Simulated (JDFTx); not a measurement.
# MgTe under changes of volume

One of the cells (32.423 Å³/atom); the others are scaled copies at fixed shape and fractional positions:

```xyz
4
Lattice="4.5200 0.0000 0.0000 -2.2600 3.9144 0.0000 0.0000 0.0000 7.3300" Properties=species:S:1:pos:R:3 pbc="T T T"
Te    2.2600    1.3048    6.4870
Te    0.0000    2.6096    2.8220
Mg    2.2600    1.3048    3.6650
Mg    0.0000    2.6096    0.0000
```

- Program: JDFTx 1.7.0 (patched build)
- Functional: PBEsol
- Potentials or basis: PseudoDojo-SR-PBEsol-0.4.1-standard with smoothed tails
- Cutoff: 1143 eV
- Density cutoff: 9143 eV
- k mesh: 7 × 7 × 4
- Occupations: fermi-dirac, width 0.05 eV
- Spin: no spin polarisation

| volume (Å³/atom) | energy over the lowest point (meV/atom) | pressure (GPa) | gap on the mesh (eV) | largest force (eV/Å) |
| --- | --- | --- | --- | --- |
| 30.477 | 34.06 | 4.0 | 2.71 | 0.263 |
| 31.126 | 19.89 | 3.0 | 2.61 | 0.250 |
| 31.774 | 9.77 | 2.0 | 2.51 | 0.238 |
| 32.423 | ? | ? | ? | ? |
| 33.071 | 0.16 | 0.4 | 2.34 | 0.216 |
| 33.720 | 0.00 | -0.3 | 2.25 | 0.205 |
| 34.368 | 2.56 | -1.0 | 2.17 | 0.195 |

Problem. What does the run at 32.423 Å³/atom give?

Solution. Energy over the lowest point 3.31 meV/atom; pressure 1.2 GPa; gap on the mesh 2.42 eV; largest force 0.227 eV/Å.

Worked out: A Birch-Murnaghan fit of order 3 (a polynomial in V^(-2/3)) to the other rows has its minimum at 33.43 Å³/atom with B0 = V·E''(V) = 36 GPa and B' = 4.1 at fixed shape and positions, which overstates the stiffness. It gives 3.31 meV/atom at 32.423 Å³/atom, against the run's 3.31, and -dE/dV = 1.2 GPa, against 1.2. A straight line through the other rows of the gap, of slope -4.48 eV per unit of ln V (its deformation potential), gives 2.43 eV, against the run's 2.42.

Energies are extrapolated to zero smearing.

Caveats: spin-orbit coupling is left out, which moves the levels of the heavy elements; an odd mesh through Γ misses points on the zone boundary, where band edges often lie (some runs).

Cost: 7 timed runs behind this (PBEsol equation of state; inputs of 4 atoms) needed 6.6 to 8.1 min of wall time each (median 6.9 min), on one thread of Intel Xeon Platinum 8259CL (Skylake/Cascade Lake). Launch command: `jdftx -c 1 -i MgTe.in -o MgTe.out`. The hosts were shared, so the times are rough.
